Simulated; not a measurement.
Runs of the program on AgAu. The structure is hexagonal, space group P-6m2 (No. 187). The conventional cell has a = 2.935 Å, b = 2.935 Å, c = 4.697 Å, α = 90.00°, β = 90.00°, γ = 120.00°. Au (site symmetry -6m2) has 6 Ag at 2.90 Å and 6 Au at 2.94 Å as nearest neighbours. Ag (site symmetry -6m2) has 6 Au at 2.90 Å and 6 Ag at 2.94 Å as nearest neighbours. The cell comes from a database or a generator and needn't be the stable form of this composition.

```csv
task,level,potentials or basis,spin,k mesh,cutoff (eV),basis error allowed,pressure (GPa),V0 of scaled cells (Å³/atom),B0 (GPa)
band structure,LDA,"all-electron LAPW, scalar-relativistic",off,10 × 10 × 6,242,0.001 eV/atom,-9.3,-,-
band structure,PBEsol,"all-electron LAPW, scalar-relativistic",off,8 × 8 × 4,242,0.001 eV/atom,-4.7,-,-
equation of state,PBEsol,"all-electron LAPW, scalar-relativistic",off,10 × 10 × 6,-,0.001 eV/atom,-,16.86,141
band structure,PBEsol,"all-electron LAPW, relativistic spinors","SOC, no magnetisation",8 × 8 × 4,242,0.001 eV/atom,(a),-,-
single point,PBEsol,"all-electron LAPW, scalar-relativistic",off,10 × 10 × 6,242,0.001 eV/atom,-4.9,-,-
equation of state,PBEsol,"all-electron LAPW, scalar-relativistic",off,10 × 10 × 6,-,0.0005 eV/atom,-,16.86,141
```

Alike in all rows: cell as given; smearing fermi-dirac 0.05 eV.

Estimate the missing entries.

(a) -5.7.

Caveats: the k mesh is thin for a metal, which can move the energy by tens of meV per atom (some runs); the cell was scaled at fixed shape and fractional positions, which overstates the stiffness of a crystal with free parameters, most of all of layers and chains (some runs).

Not every run made on this cell is shown here.

Wall-clock times with 2 atoms in the input: PBEsol single point, 32 s; LDA band structure, 45 s; PBEsol band structure, 63 s; PBEsol equation of state (2 runs), 4.5 to 4.9 min each; PBEsol band structure with spin-orbit coupling, 8.5 min. They ran on one thread of various Arm Neoverse and Intel Xeon processors. Each time covers all that its run computed. The hosts were shared with other jobs. The program was a development build.
